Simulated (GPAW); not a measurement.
# MgZnO2 (P3m1) in GPAW: reference runs

Aim: a first look at MgZnO2 with PBE, on the cell as given and on a disturbed one.

All numbers are computed with GPAW 26.7.0; they aren't measurements. Logs are shortened: lines on timing, memory, paths and dates and some standing lists are left out, and cuts for length are marked. The log counts tension as positive stress, the text compression.

## 1. The structure

It takes space group P3m1 (No. 156, trigonal). Conventional cell: a = 3.306 Å, b = 3.306 Å, c = 5.209 Å, α = 90.00°, β = 90.00°, γ = 120.00°. Zn (site symmetry 3m) has 4 O at 2.01 Å as nearest neighbours. Mg (site symmetry 3m) is surrounded by 4 O at 1.99 to 2.01 Å. O (site symmetry 3m) is surrounded by 3 Mg at 1.99 Å and 1 Zn at 2.01 Å. O (site symmetry 3m) has 3 Zn at 2.01 Å and 1 Mg at 2.01 Å as nearest neighbours.

The cell comes from a database or a generator and needn't be the stable form of this composition.

## 2. Single point, PBE

File run.py:

```python
from ase import Atoms
from ase.dft.bandgap import bandgap
from ase.io import write
from ase.units import Bohr, GPa
from gpaw import GPAW, PW
from gpaw.elf import elf_from_dft_calculation

atoms = Atoms(['Zn', 'Mg', 'O', 'O'],
              cell=[[3.3057012125, 0.0, 0.0],
                    [-1.6528506062, 2.8628212273, 0.0],
                    [0.0, 0.0, 5.2091]],
              scaled_positions=[[0.6666666667, 0.3333333333, 0.003184],
                                [0.3333333333, 0.6666666667, 0.49674],
                                [0.6666666667, 0.3333333333, 0.389344],
                                [0.3333333333, 0.6666666667, 0.882732]],
              pbc=True)

calc = GPAW(mode=PW(800),
            xc='PBE',
            kpts={'size': (9, 9, 5), 'gamma': True},
            occupations={'name': 'fermi-dirac', 'width': 0.05},
            nbands=30,
            convergence={'density': 1e-05, 'energy': 1e-05},
            maxiter=150,
            txt='gpaw.txt')
atoms.calc = calc
energy = atoms.get_potential_energy()
forces = atoms.get_forces()
stress = atoms.get_stress()
calc.write('gs.gpw')
write('result.traj', atoms)
print(f'Energy: {energy:.6f} eV')
print('Forces (eV/A):')
print(forces.round(4))
print('Stress (GPa):', (stress / GPa).round(3))
print('Fermi level:', round(calc.get_fermi_level(), 4), 'eV')
print(f'Gap: {bandgap(calc)[0]:.4f} eV, direct: {bandgap(calc, direct=True)[0]:.4f} eV')

# fields on the real-space grid
write('density.cube', atoms, data=calc.get_pseudo_density() * Bohr**3)
write('potential.cube', atoms, data=calc.get_electrostatic_potential())
write('elf.cube', atoms, data=elf_from_dft_calculation(calc).data)
```

Potentials or basis: GPAW PAW data sets (gpaw-data 1.2.1), pw.

Launch:

```
$ OMP_NUM_THREADS=1 python run.py
```

gpaw.txt:

```text
__  _  _
 | _ |_)|_||  |
 |__||  | ||/\| - 26.7.0

Input parameters:
  mode=PW(ecut=800.0),
  convergence={'density': 1e-05, 'energy': 1e-05},
  kpts=MonkhorstPack(size=(9, 9, 5), gamma=True),
  maxiter=150,
  nbands=30,
  occupations=Occupations(name='fermi-dirac', width=0.05),
  xc=XC(name='PBE')

Diagonalizing LCAO Hamiltonian
Converting LCAO to pw mode

        O

        Mg

           O

           Zn

Atoms  # Å, Bohr magnetons
|   | symbol |         x |        y |        z |    initial magnetic moments |
|---|--------|-----------|----------|----------|-----------------------------|
| 0 |     Zn |  1.652851 | 0.954274 | 0.016586 | ( 0.0000,  0.0000,  0.0000) |
| 1 |     Mg | -0.000000 | 1.908547 | 2.587568 | ( 0.0000,  0.0000,  0.0000) |
| 2 |      O |  1.652851 | 0.954274 | 2.028132 | ( 0.0000,  0.0000,  0.0000) |
| 3 |      O | -0.000000 | 1.908547 | 4.598239 | ( 0.0000,  0.0000,  0.0000) |

Unit cell  # Å
| periodic |         x |        y |        z |  lengths |     angles |
|----------|-----------|----------|----------|----------|------------|
|      yes |  3.305701 | 0.000000 | 0.000000 | 3.305701 |  90.000000 |
|      yes | -1.652851 | 2.862821 | 0.000000 | 3.305701 |  90.000000 |
|      yes |  0.000000 | 0.000000 | 5.209100 | 5.209100 | 120.000000 |

Number of symmetries: 6
Symmetry operations  # r_c * U_cc + t_c -> r_c
|   | kind |            matrix            |
|---|------|------------------------------|
| 0 |  σ   |  1, 1, 0,  0,-1, 0,  0, 0, 1 |
| 1 |  E   |  1, 0, 0,  0, 1, 0,  0, 0, 1 |
| 2 |  C3  |  0, 1, 0, -1,-1, 0,  0, 0, 1 |
| 3 |  σ   |  0,-1, 0, -1, 0, 0,  0, 0, 1 |
| 4 |  σ   | -1, 0, 0,  1, 1, 0,  0, 0, 1 |
| 5 |  C3  | -1,-1, 0,  1, 0, 0,  0, 0, 1 |

BZ-sampling:
  Number of BZ points: 405
  Number of IBZ points: 50

  Monkhorst-Pack size: [9, 9, 5]
  Monkhorst-Pack shift: [0, 0, 0]

K-points  # in reciprocal-cell coordinates
|     |                                coordinates |     weight |
|-----|--------------------------------------------|------------|
|   0 | (  0.00000000,   0.00000000,   0.00000000) | 0.00246914 |
|   1 | (  0.00000000,   0.00000000,   0.20000000) | 0.00493827 |
|   2 | (  0.00000000,   0.00000000,   0.40000000) | 0.00493827 |
|   3 | (  0.11111111,   0.00000000,  -0.40000000) | 0.01481481 |
|   4 | (  0.11111111,   0.00000000,  -0.20000000) | 0.01481481 |
|   5 | (  0.11111111,   0.00000000,   0.00000000) | 0.01481481 |
|   6 | (  0.11111111,   0.00000000,   0.20000000) | 0.01481481 |
|   7 | (  0.11111111,   0.00000000,   0.40000000) | 0.01481481 |
|   8 | (  0.22222222,  -0.11111111,   0.00000000) | 0.01481481 |
|   9 | (  0.22222222,  -0.11111111,   0.20000000) | 0.02962963 |
| ... |                                            |            |
|  49 | (  0.44444444,   0.44444444,   0.40000000) | 0.02962963 |

Plane wave coefficients: 2575
Cutoff: 800.0 eV

Spin-components: 1 (collinear spins)
Bands:           30
Projectors:      21
Spin-degeneracy: 2
Datatype:        complex128

Parallelization:
  kpt:    1
  domain: 1
  band:   1

Density:
  Valence electrons: 34.0
  Components: 1
  Grid points: [24 24 35]
  Charge: 0.0  # |e|

Potential:
  Grid points: [24 24 35]

species:
  Zn:
    name:    Zinc
    Z:       30.0
    valence: 12
    core:    18
    charge:  0.0  # [|e|]
    compensation charges:
      type: gauss
      rc: 0.37  # [Å]
      lmax: 2
    cutoffs:
      filter: 2.14  # [Å]
      core: 2.28  # [Å]
    projectors
    | kind |    occ | energy [eV] | rcut [Å] |
    |------|--------|-------------|----------|
    |   4s |  2.000 |      -5.977 |    1.286 |
    |   4p |  0.000 |      -1.117 |    1.270 |
    |   3d | 10.000 |     -10.142 |    1.180 |
    |    s |        |      21.234 |    1.286 |
    |    p |        |      26.095 |    1.270 |
    |    d |        |      17.070 |    1.180 |

    Using partial waves for Zn as LCAO basis

  Mg:
    name:    Magnesium
    Z:       12.0
    valence: 10
    core:    2
    charge:  0.0  # [|e|]
    compensation charges:
      type: gauss
      rc: 0.33  # [Å]
      lmax: 2
    cutoffs:
      filter: 1.86  # [Å]
      core: 0.54  # [Å]
    projectors
    | kind |    occ | energy [eV] | rcut [Å] |
    |------|--------|-------------|----------|
    |   2s |  2.000 |     -79.840 |    1.090 |
    |   3s |  2.000 |      -4.705 |    1.090 |
    |   2p |  6.000 |     -46.613 |    1.085 |
    |   3p |  0.000 |      -1.330 |    1.085 |
    |    d |        |       0.000 |    1.037 |

    Using partial waves for Mg as LCAO basis

  O:
    name:    Oxygen
    Z:       8.0
    valence: 6
    core:    2
    charge:  0.0  # [|e|]
    compensation charges:
      type: gauss
      rc: 0.21  # [Å]
      lmax: 2
    cutoffs:
      filter: 1.17  # [Å]
      core: 0.83  # [Å]
    projectors
    | kind |    occ | energy [eV] | rcut [Å] |
    |------|--------|-------------|----------|
    |   2s |  2.000 |     -23.961 |    0.688 |
    |   2p |  4.000 |      -9.029 |    0.598 |
    |    s |        |       3.251 |    0.688 |
    |    p |        |      18.182 |    0.598 |
    |    d |        |       0.000 |    0.619 |

    Using partial waves for O as LCAO basis

Reference energy: -58392.676144  # eV

eigensolver:
  PPCG
  Converge bands: occupied
  niter=2

density mixing:
  MSR1-Mixer
  Pratt-step length: 0.05
  Maximum mixing coefficient: 0.75
  Old densities: 10
  SVD Regularization: 0.005
  Good broyden scale: 1.0
  Trust region scale: 1.0
  Backstep threshold: 4.0
  History deletion threshold: 6.0
  Fourier metric: weight=20.0, sigma=0.015

occupation numbers:
  Fermi-Dirac:
    width: 0.0500  # eV

poisson solver:
  ecut: 6400.0  # eV

xc functional:
  name: PBE with 2 nearest neighbor stencil

convergence criteria:
[... 6 lines left out ...]
|iter     | |      energy | eigst |  dens |
|---------|-|-------------|-------|-------|
|iter:   1| |  -24.922558 | +0.32 |       |
|iter:   2| |  -23.896803 | -1.52 | -0.95 |
|iter:   3| |  -21.347145 | -0.70 | -1.00 |
|iter:   4| |  -21.345739 | -2.83 | -1.54 |
|iter:   5| |  -21.357042 | -2.54 | -1.79 |
|iter:   6| |  -21.356291 | -4.15 | -2.65 |
|iter:   7| |  -21.356444 | -4.96 | -2.97 |
|iter:   8| |  -21.356507c| -5.35 | -3.30 |
|iter:   9| |  -21.356510c| -6.24 | -3.89 |
|iter:  10| |  -21.356511c| -7.26 | -4.38 |
|iter:  11| |  -21.356511c| -8.65c| -5.09c|

Converged in 11 steps
Energy contributions relative to reference atoms: (reference = -58392.676144)

Energy contributions:
  Kinetic:          29.273983
  Coulomb:         -26.363343
  Zero:              0.402860
  External:          0.000000
  Xc:              -24.670011
  Entropy:          -0.000000
  Spinorbit:         0.000000
  ----------------------------
  Free energy:     -21.356511
  Extrapolated:    -21.356511

dipole moment: (0.026058, -0.015044, -7.933333)  # |e|*Ang

Fermi level: 3.915
Eigenvalues  # (at kpt = [0.000, 0.000, 0.000])
| band index |      eig [eV] | occ [0-2] |
|------------|---------------|-----------|
|          0 |       -69.724 |     2.000 |
|        ... |               |           |
|          9 |        -1.170 |     2.000 |
|         10 |        -1.085 |     2.000 |
|         11 |        -1.085 |     2.000 |
|         12 |         1.791 |     2.000 |
|         13 |         1.791 |     2.000 |
|         14 |         2.808 |     2.000 |
[... 8 lines left out ...]
|         23 |        17.915 |     0.000 |
|         24 |        18.345 |     0.000 |
|        ... |               |           |
|         29 |        22.109 |     0.000 |

Gap: 1.722 eV
Transition (v -> c):
  (s=0, k=0, n=16, [0.00, 0.00, 0.00]) -> (s=0, k=0, n=17, [0.00, 0.00, 0.00])
No difference between direct/indirect transitions

Forces  # eV/Ang
|        x |       y |        z |
|----------|---------|----------|
| -0.00000 | 0.00000 |  0.03346 |  # Zn   0
|  0.00000 | 0.00000 | -0.00581 |  # Mg   1
| -0.00000 | 0.00000 | -0.01849 |  # O    2
| -0.00000 | 0.00000 | -0.00849 |  # O    3

Stress tensor  # eV/Ang^3
|         x |         y |        z |
|-----------|-----------|----------|
|  0.003518 | -0.000000 | 0.000000 |
| -0.000000 |  0.003518 | 0.000000 |
|  0.000000 |  0.000000 | 0.003860 |

# Writing to gs.gpw (mode='')
```

stdout:

```text
Energy: -21.356511 eV
Forces (eV/A):
[[-0.      0.      0.0335]
 [ 0.      0.     -0.0058]
 [-0.      0.     -0.0185]
 [-0.      0.     -0.0085]]
Stress (GPa): [ 0.564  0.564  0.618  0.     0.    -0.   ]
Fermi level: 3.9147 eV
Gap: 1.7221 eV, direct: 1.7221 eV
```

Wall time 1.8 min (1 thread of AMD EPYC 7R43 (Zen 3), shared host); peak memory 0.25 GiB.

What came out:

* Free energy: -21.3565 eV
* Pressure: -0.6 GPa
* Largest force: 0.033 eV/Å
* Band gap on the k mesh: 1.72 eV, direct

Forces on the atoms (eV/Å):
```
Zn   0.000  0.000  0.033
Mg   0.000  0.000 -0.006
O    0.000  0.000 -0.018
O    0.000  0.000 -0.008
```

Levels at points of the mesh, in eV from the valence-band top:
```tsv
k point	band 13	band 14	band 15	band 16	band 17	band 18	band 19	band 20	band 21	band 22
(0.00, 0.00, 0.00)	-1.21	-1.21	-0.20	0.00	0.00	1.72	6.68	8.81	13.13	13.13
```

As with any semilocal functional, this PBE gap is likely too small.

## 3. Single point, PBE (atoms moved at random, drawn with an rms of 0.05 Å)

File run.py:

```python
from ase import Atoms
from ase.dft.bandgap import bandgap
from ase.io import write
from ase.units import GPa
from gpaw import GPAW, PW

atoms = Atoms(['Zn', 'Mg', 'O', 'O'],
              cell=[[3.3057012125, 0.0, 0.0],
                    [-1.6528506062, 2.8628212273, 0.0],
                    [0.0, 0.0, 5.2091]],
              scaled_positions=[[0.651894, 0.341278, 0.0072],
                                [0.31456, 0.665663, 0.489661],
                                [0.652306, 0.320181, 0.38855],
                                [0.329214, 0.654129, 0.882153]],
              pbc=True)

calc = GPAW(mode=PW(800),
            xc='PBE',
            kpts={'size': (9, 9, 5), 'gamma': True},
            occupations={'name': 'fermi-dirac', 'width': 0.05},
            nbands=30,
            convergence={'density': 1e-05, 'energy': 1e-05},
            maxiter=150,
            txt='gpaw.txt')
atoms.calc = calc
energy = atoms.get_potential_energy()
forces = atoms.get_forces()
stress = atoms.get_stress()
calc.write('gs.gpw')
write('result.traj', atoms)
print(f'Energy: {energy:.6f} eV')
print('Forces (eV/A):')
print(forces.round(4))
print('Stress (GPa):', (stress / GPa).round(3))
print('Fermi level:', round(calc.get_fermi_level(), 4), 'eV')
print(f'Gap: {bandgap(calc)[0]:.4f} eV, direct: {bandgap(calc, direct=True)[0]:.4f} eV')
```

Potentials or basis: GPAW PAW data sets (gpaw-data 1.2.1), pw.

Launch:

```
$ OMP_NUM_THREADS=1 python run.py
```

gpaw.txt:

```text
__  _  _
 | _ |_)|_||  |
 |__||  | ||/\| - 26.7.0

Input parameters:
  mode=PW(ecut=800.0),
  convergence={'density': 1e-05, 'energy': 1e-05},
  kpts=MonkhorstPack(size=(9, 9, 5), gamma=True),
  maxiter=150,
  nbands=30,
  occupations=Occupations(name='fermi-dirac', width=0.05),
  xc=XC(name='PBE')

Diagonalizing LCAO Hamiltonian
Converting LCAO to pw mode

        O

        Mg

           O

           Zn

Atoms  # Å, Bohr magnetons
|   | symbol |         x |        y |        z |    initial magnetic moments |
|---|--------|-----------|----------|----------|-----------------------------|
| 0 |     Zn |  1.590885 | 0.977018 | 0.037506 | ( 0.0000,  0.0000,  0.0000) |
| 1 |     Mg | -0.060400 | 1.905674 | 2.550693 | ( 0.0000,  0.0000,  0.0000) |
| 2 |      O |  1.627117 | 0.916621 | 2.023996 | ( 0.0000,  0.0000,  0.0000) |
| 3 |      O |  0.007106 | 1.872654 | 4.595223 | ( 0.0000,  0.0000,  0.0000) |

Unit cell  # Å
| periodic |         x |        y |        z |  lengths |     angles |
|----------|-----------|----------|----------|----------|------------|
|      yes |  3.305701 | 0.000000 | 0.000000 | 3.305701 |  90.000000 |
|      yes | -1.652851 | 2.862821 | 0.000000 | 3.305701 |  90.000000 |
|      yes |  0.000000 | 0.000000 | 5.209100 | 5.209100 | 120.000000 |

Number of symmetries: 1
Symmetry operations  # r_c * U_cc + t_c -> r_c
|   | kind |            matrix            |
|---|------|------------------------------|
| 0 |  E   |  1, 0, 0,  0, 1, 0,  0, 0, 1 |

BZ-sampling:
  Number of BZ points: 405
  Number of IBZ points: 203

  Monkhorst-Pack size: [9, 9, 5]
  Monkhorst-Pack shift: [0, 0, 0]

K-points  # in reciprocal-cell coordinates
|     |                                coordinates |     weight |
|-----|--------------------------------------------|------------|
|   0 | (  0.00000000,   0.00000000,   0.00000000) | 0.00246914 |
|   1 | (  0.00000000,   0.00000000,   0.20000000) | 0.00493827 |
|   2 | (  0.00000000,   0.00000000,   0.40000000) | 0.00493827 |
|   3 | (  0.00000000,   0.11111111,  -0.40000000) | 0.00493827 |
|   4 | (  0.00000000,   0.11111111,  -0.20000000) | 0.00493827 |
|   5 | (  0.00000000,   0.11111111,   0.00000000) | 0.00493827 |
|   6 | (  0.00000000,   0.11111111,   0.20000000) | 0.00493827 |
|   7 | (  0.00000000,   0.11111111,   0.40000000) | 0.00493827 |
|   8 | (  0.00000000,   0.22222222,  -0.40000000) | 0.00493827 |
|   9 | (  0.00000000,   0.22222222,  -0.20000000) | 0.00493827 |
| ... |                                            |            |
| 202 | (  0.44444444,   0.44444444,   0.40000000) | 0.00493827 |

Plane wave coefficients: 2575
Cutoff: 800.0 eV

Spin-components: 1 (collinear spins)
Bands:           30
Projectors:      21
Spin-degeneracy: 2
Datatype:        complex128

Parallelization:
  kpt:    1
  domain: 1
  band:   1

Density:
  Valence electrons: 34.0
  Components: 1
  Grid points: [24 24 35]
  Charge: 0.0  # |e|

Potential:
  Grid points: [24 24 35]

species:
  Zn:
    name:    Zinc
    Z:       30.0
    valence: 12
    core:    18
    charge:  0.0  # [|e|]
    compensation charges:
      type: gauss
      rc: 0.37  # [Å]
      lmax: 2
    cutoffs:
      filter: 2.14  # [Å]
      core: 2.28  # [Å]
    projectors
    | kind |    occ | energy [eV] | rcut [Å] |
    |------|--------|-------------|----------|
    |   4s |  2.000 |      -5.977 |    1.286 |
    |   4p |  0.000 |      -1.117 |    1.270 |
    |   3d | 10.000 |     -10.142 |    1.180 |
    |    s |        |      21.234 |    1.286 |
    |    p |        |      26.095 |    1.270 |
    |    d |        |      17.070 |    1.180 |

    Using partial waves for Zn as LCAO basis

  Mg:
    name:    Magnesium
    Z:       12.0
    valence: 10
    core:    2
    charge:  0.0  # [|e|]
    compensation charges:
      type: gauss
      rc: 0.33  # [Å]
      lmax: 2
    cutoffs:
      filter: 1.86  # [Å]
      core: 0.54  # [Å]
    projectors
    | kind |    occ | energy [eV] | rcut [Å] |
    |------|--------|-------------|----------|
    |   2s |  2.000 |     -79.840 |    1.090 |
    |   3s |  2.000 |      -4.705 |    1.090 |
    |   2p |  6.000 |     -46.613 |    1.085 |
    |   3p |  0.000 |      -1.330 |    1.085 |
    |    d |        |       0.000 |    1.037 |

    Using partial waves for Mg as LCAO basis

  O:
    name:    Oxygen
    Z:       8.0
    valence: 6
    core:    2
    charge:  0.0  # [|e|]
    compensation charges:
      type: gauss
      rc: 0.21  # [Å]
      lmax: 2
    cutoffs:
      filter: 1.17  # [Å]
      core: 0.83  # [Å]
    projectors
    | kind |    occ | energy [eV] | rcut [Å] |
    |------|--------|-------------|----------|
    |   2s |  2.000 |     -23.961 |    0.688 |
    |   2p |  4.000 |      -9.029 |    0.598 |
    |    s |        |       3.251 |    0.688 |
    |    p |        |      18.182 |    0.598 |
    |    d |        |       0.000 |    0.619 |

    Using partial waves for O as LCAO basis

Reference energy: -58392.676144  # eV

eigensolver:
  PPCG
  Converge bands: occupied
  niter=2

density mixing:
  MSR1-Mixer
  Pratt-step length: 0.05
  Maximum mixing coefficient: 0.75
  Old densities: 10
  SVD Regularization: 0.005
  Good broyden scale: 1.0
  Trust region scale: 1.0
  Backstep threshold: 4.0
  History deletion threshold: 6.0
  Fourier metric: weight=20.0, sigma=0.015

occupation numbers:
  Fermi-Dirac:
    width: 0.0500  # eV

poisson solver:
  ecut: 6400.0  # eV

xc functional:
  name: PBE with 2 nearest neighbor stencil

convergence criteria:
[... 6 lines left out ...]
|iter     | |      energy | eigst |  dens |
|---------|-|-------------|-------|-------|
|iter:   1| |  -24.870269 | +0.32 |       |
|iter:   2| |  -23.843072 | -1.53 | -0.95 |
|iter:   3| |  -21.294590 | -0.69 | -1.00 |
|iter:   4| |  -21.294440 | -2.77 | -1.54 |
|iter:   5| |  -21.306049 | -2.55 | -1.79 |
|iter:   6| |  -21.305528 | -4.24 | -2.70 |
|iter:   7| |  -21.305668 | -5.01 | -3.00 |
|iter:   8| |  -21.305726c| -5.36 | -3.32 |
|iter:   9| |  -21.305730c| -6.21 | -3.87 |
|iter:  10| |  -21.305730c| -7.28 | -4.41 |
|iter:  11| |  -21.305730c| -7.45c| -5.12c|

Converged in 11 steps
Energy contributions relative to reference atoms: (reference = -58392.676144)

Energy contributions:
  Kinetic:          29.577424
  Coulomb:         -26.585156
  Zero:              0.401261
  External:          0.000000
  Xc:              -24.699259
  Entropy:          -0.000000
  Spinorbit:         0.000000
  ----------------------------
  Free energy:     -21.305730
  Extrapolated:    -21.305730

dipole moment: (-0.286379, -0.009807, -7.785664)  # |e|*Ang

Fermi level: 3.986
Eigenvalues  # (at kpt = [0.000, 0.000, 0.000])
| band index |      eig [eV] | occ [0-2] |
|------------|---------------|-----------|
|          0 |       -69.792 |     2.000 |
|        ... |               |           |
|          9 |        -1.245 |     2.000 |
|         10 |        -1.071 |     2.000 |
|         11 |        -1.064 |     2.000 |
|         12 |         1.645 |     2.000 |
|         13 |         1.673 |     2.000 |
|         14 |         2.871 |     2.000 |
[... 8 lines left out ...]
|         23 |        17.856 |     0.000 |
|         24 |        18.278 |     0.000 |
|        ... |               |           |
|         29 |        22.270 |     0.000 |

Gap: 1.660 eV
Transition (v -> c):
  (s=0, k=0, n=16, [0.00, 0.00, 0.00]) -> (s=0, k=0, n=17, [0.00, 0.00, 0.00])
No difference between direct/indirect transitions

Forces  # eV/Ang
|        x |        y |        z |
|----------|----------|----------|
|  0.50374 | -0.37287 | -0.30732 |  # Zn   0
|  0.31731 | -0.33254 |  0.46908 |  # Mg   1
| -0.25812 |  0.33369 | -0.01717 |  # O    2
| -0.56287 |  0.37160 | -0.14399 |  # O    3

Stress tensor  # eV/Ang^3
|         x |         y |         z |
|-----------|-----------|-----------|
| -0.001858 |  0.003936 | -0.008929 |
|  0.003936 | -0.000088 |  0.007169 |
| -0.008929 |  0.007169 |  0.003512 |

# Writing to gs.gpw (mode='')
```

Run time: 5.9 min. Hardware: 1 thread of AMD EPYC 7R43 (Zen 3), shared host; peak memory 0.54 GiB.

What came out:

```
Free energy            : -21.3057 eV
Pressure               : -0.1 GPa
Largest force          : 0.698 eV/Å
Band gap on the k mesh : 1.66 eV, direct
```

Forces on the atoms (eV/Å):
```
Zn   0.504 -0.373 -0.307
Mg   0.317 -0.333  0.469
O   -0.258  0.334 -0.017
O   -0.563  0.372 -0.144
```
